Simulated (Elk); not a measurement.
# Sc: near-edge spectrum at the Sc L2,3 edge

```
CELL_PARAMETERS angstrom
-1.91721 1.91721 1.71760
1.91721 -1.91721 1.71760
1.91721 1.91721 -1.71760
ATOMIC_POSITIONS crystal
Sc 0.00000 0.00000 0.00000
```

The cell is the one relaxed in the Materials Project (mp-1056366), not relaxed further here; entries there can be hypothetical.

Spin polarisation is left out, and whether a magnetic state lies lower isn't shown here.

All numbers below come from DFT, PBE, all-electron APW+lo, Dirac cores, scalar-relativistic bands with second-variational spin-orbit coupling (Elk 11.2.3 with local patches).

Sampling and basis: a Γ-centred 11×11×11 k mesh, Fermi–Dirac smearing of 0.272 eV, R·Kmax = 8 on the mean sphere radius, lmax = 10, no spin polarisation; no run of a second program bears this one out, and levels, gaps and moments can depend on Elk's basis and start; second-variational spin–orbit splittings of p shells run somewhat low.

The Sc 2p shell is put among the bands by a local orbital, and Im ε is summed over dipole transitions between independent particles: no core hole and no many-body shifts, Lorentzian width 0.27 eV, then smoothed by a Gaussian of σ = 0.45 eV. The mean is that of the xx, yy and zz components. Energies count from the threshold (the core level to the lowest empty state), 381 eV on the Kohn–Sham scale; measured edges lie higher. Transitions from the deeper spin–orbit partner start 4.6 eV higher, and overlap the range shown. Heights depend on the basis, and the smearing of the occupations adds weight just under the threshold. Peak positions grow less certain, by 1 to 2 eV, past some 12 eV over an onset, and fine ripples come from the finite k mesh.

(1) Where do the distinct peaks (prominence of 5 units or more within the range shown) of the orientation-averaged spectrum lie (height, with the largest as 100)?

(2) Tabulate the spectrum, scaled to 100 at the maximum of the mean.

Results:

(1) 3.1 eV (100), 7.7 eV (68).

(2) 
```csv
E − threshold (eV),mean,E ∥ x,E ∥ y,E ∥ z
-1.4,4,4,4,4
-0.6,12,12,12,12
0.2,30,31,31,30
1.0,41,40,40,42
1.8,51,50,50,54
2.6,88,91,91,83
3.4,95,95,95,93
4.2,61,59,59,66
5.0,45,44,44,46
5.8,38,38,38,38
6.6,47,48,48,46
7.4,67,69,69,63
8.2,60,59,59,61
9.0,39,38,38,41
9.8,27,26,26,28
10.6,23,23,23,23
11.4,26,27,27,24
12.2,25,25,25,25
13.0,21,21,21,22
13.8,18,18,18,19
14.6,17,16,16,17
15.4,19,19,19,19
16.2,21,21,21,20
16.9,19,19,19,20
17.7,18,18,18,19
```

Cost: the Elk run behind this took 1.8 min of wall time on one thread (processor not recorded).
